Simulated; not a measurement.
Runs of the program on Ba2N. Symmetry: R-3m, No. 166, trigonal system. Conventional cell: a = 4.029 Å, b = 4.029 Å, c = 22.425 Å, α = 90.00°, β = 90.00°, γ = 120.00°. Around Ba (site symmetry 3m) lie 3 N at 2.77 Å. N (site symmetry -3m) is surrounded by 6 Ba at 2.77 Å.

```csv
task,level,spin,k mesh,cutoff (eV),points for each segment of the path,share of exact exchange,mesh quality,gap on the mesh (eV),pressure (GPa),largest force (eV/Å)
band structure,PBEsol,"SOC, no magnetisation",8 × 8 × 8,420,14,-,not flagged,none,-1.8,0.35
single point,r2SCAN0 form with a typed share of exact exchange,off,5 × 5 × 5,500,-,0.1,coarse,none,-0.2,(a)
single point,r2SCAN0 form with a typed share of exact exchange,off,5 × 5 × 5,500,-,0.15,coarse,none,-0.2,0.30
band structure,PBEsol,off,8 × 8 × 8,420,14,-,not flagged,none,-1.8,0.35
single point,r2SCAN0 form with a typed share of exact exchange,off,5 × 5 × 5,500,-,0.35,coarse,none,-0.4,0.41
```

Alike in all rows: potentials or basis built-in PAW; cell as given; smearing fermi-dirac 0.05 eV.

Problem. Fill in the values left out.

Solution. (a) 0.27.

Caveats: some runs use coarse meshes; the PAW data sets come from PBE, with cores solved anew for the run's functional, which leaves a small shift of forces and pressure; the thresholds are loose for stress (some runs); spin-orbit coupling is left out, which moves the levels of the heavy elements (some runs).

A k mesh can miss the band edges, and rows without SOC leave out spin-orbit coupling on Ba.

A gap of «none» marks a metal or a gap under the smearing width.

Run times: 5 timed runs behind this (inputs of 3 atoms) needed 12 s to 6.6 min of wall time each (median 2.3 min), on 2 threads of Intel Xeon Platinum 8488C (Sapphire Rapids). Among them: PBEsol band structure, 12 s; PBEsol band structure with spin-orbit coupling, 54 s. The times give a sense of scale, and aren't a controlled comparison. The hosts were shared with other jobs. The program was a development build.
